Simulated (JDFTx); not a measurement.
The system is CdS.

```
Cd S
1.0
     0.00000    2.75324    2.75324
     2.75324    0.00000    2.75324
     2.75324    2.75324    0.00000
Cd S
1 1
Direct
  0.00000 0.00000 0.00000
  0.50000 0.50000 0.50000
```

Measurements of this composition are mostly on another form, of space group No. 186.

```yaml
Program: JDFTx 1.7.0 (patched build)
Task: single point
Functional: PBE
Potentials_or_basis: PseudoDojo-SR-PBE-0.5-standard
Cutoff: 1388 eV
Density_cutoff: 5551 eV
k_mesh: 8 × 8 × 8
Occupations: fermi-dirac, width 0.05 eV
Spin: no spin polarisation
```

On this cell: largest force zero by symmetry; band gap on the k mesh 0.26 eV, indirect (least direct gap 1.55 eV).

The same run follows on a disturbed copy (atoms moved at random, drawn with an rms of 0.05 Å):

```
Cd S
1.0
     0.00000    2.75324    2.75324
     2.75324    0.00000    2.75324
     2.75324    2.75324    0.00000
Cd S
1 1
Direct
  0.00435 0.97727 0.01314
  0.50084 0.49397 0.49740
```

Task: What does the disturbed cell give?

Result: The energy moves by +1.3 meV/atom; largest force 0.081 eV/Å; band gap on the k mesh 0.27 eV, indirect (least direct gap 1.54 eV).

Forces in eV/Å, atoms in the order of the input:
```
Cd   0.004 -0.067  0.045
S   -0.003  0.067 -0.045
```

Caveats: the empty levels aren't tightly converged; forces may be off by hundredths of an eV/Å (some runs).

A k mesh can miss the band edges.

Time and hardware: of two timed runs behind this (PBE single point; inputs of 2 atoms), the shorter needed 2.1 min of wall time and the longer 18 min, on one thread of Arm Neoverse V2. Launch command: `jdftx -c 1 -i CdS.in -o CdS.out`. The hosts were shared, so the times are rough.
